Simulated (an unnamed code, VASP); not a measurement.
Si7Ge in VASP and in the unnamed code

The input INCAR:

```
SYSTEM = Si7Ge
PREC = Accurate
ENCUT = 600
EDIFF = 1E-6
ISMEAR = 0
SIGMA = 0.02
LREAL = .FALSE.
LASPH = .TRUE.
NELM = 100
ALGO = Fast
ISIF = 3
LWAVE = .FALSE.
LCHARG = .FALSE.
GGA = PE
IBRION = 2
NSW = 100
EDIFFG = -0.01
```

Contents of KPOINTS:

```
regular mesh
0
G
  8 8 8
  0 0 0
```

POSCAR

```
Si7Ge
1.0
    5.4653949700      0.0000000000      0.0000000000
    0.0000000000      5.4653949700      0.0000000000
    0.0000000000      0.0000000000      5.4653949700
Si Ge
7 1
Direct
    0.2526152100      0.2526152100      0.2526152100
    0.0000000000      0.5000000000      0.5000000000
    0.5000000000      0.5000000000      0.0000000000
    0.5000000000      0.0000000000      0.5000000000
    0.7473847900      0.2526152100      0.7473847900
    0.7473847900      0.7473847900      0.2526152100
    0.2526152100      0.7473847900      0.7473847900
    0.0000000000      0.0000000000      0.0000000000
```

Input for the unnamed code:

```yaml
crystal:
  lattice:
    - [5.46539497, 0.0, 0.0]
    - [0.0, 5.46539497, 0.0]
    - [0.0, 0.0, 5.46539497]
  atoms:
    - { symbol: Si, position: [0.25261521, 0.25261521, 0.25261521] }
    - { symbol: Si, position: [0.0, 0.5, 0.5] }
    - { symbol: Si, position: [0.5, 0.5, 0.0] }
    - { symbol: Si, position: [0.5, 0.0, 0.5] }
    - { symbol: Si, position: [0.74738479, 0.25261521, 0.74738479] }
    - { symbol: Si, position: [0.74738479, 0.74738479, 0.25261521] }
    - { symbol: Si, position: [0.25261521, 0.74738479, 0.74738479] }
    - { symbol: Ge, position: [0.0, 0.0, 0.0] }
basis:
  ecutwfc: 420
kpoints:
  mp_grid: { grid: [8, 8, 8] }
hamiltonian:
  xc: pbe
scf:
  occupations: { method: gaussian, width: 0.02 }
output:
  forces: true
  stress: true
  eigenvalues: true
  write_density: true
  write_potential: true
  elf: true
  volumetric_format: npy
relax:
  adjacent_minimum: "off"
  f_tol: 0.01
  max_steps: 80
  cell: { stress_tol: 0.05 }
```

Alike in both runs: task relaxation of cell and atoms; functional PBE; k mesh 8 × 8 × 8; occupations gaussian, width 0.02 eV; no spin polarisation.

```csv
,VASP,unnamed code
version,VASP 6.6.1,unnamed code
potentials or method,"VASP PAW PBE potentials, release 64 (Si, Ge_d)","scalar-relativistic, plane waves, PAW"
plane-wave cutoff (eV),600,420
valence electrons in the cell,42,42
```

VASP gave:

- gap on the k mesh at the Fermi level, each at its own relaxed structure (eV): 0.42
- relaxed volume (Å³/atom): 20.78
- relaxed cell length with the largest relative difference (Å): 5.498
- energy change over the relaxation (meV/atom): -2

Task: Which values does the unnamed code return?

Result: gap on the k mesh at the Fermi level, each at its own relaxed structure (eV): 0.42; relaxed volume (Å³/atom): 20.80; relaxed cell length with the largest relative difference (Å): 5.501; energy change over the relaxation (meV/atom): -2.

A k mesh can miss the band edges. PBE gaps usually lie below the measured ones, often by a third to a half.

Time and hardware:

|  | VASP | unnamed code |
| --- | --- | --- |
| wall time | not given | 106 s |
| run on | 1 core | 1 thread |
| processor | Intel Xeon 6975P-C (Granite Rapids) | Intel Xeon Platinum 8175M (Skylake/Cascade Lake) |
| launch command | `mpirun -np 1 vasp_std > vasp.out` | `dft run input.yaml --threads 1 --pin off --max-ram 2048MiB --backend cpu --events-out ev --progress --plain --runs-dir out` |

Each run was timed once on a shared host, so it is rough. The unnamed code's time covers its whole relaxation, of 4 steps. The unnamed code was a development build. These times show the scale of the cost.
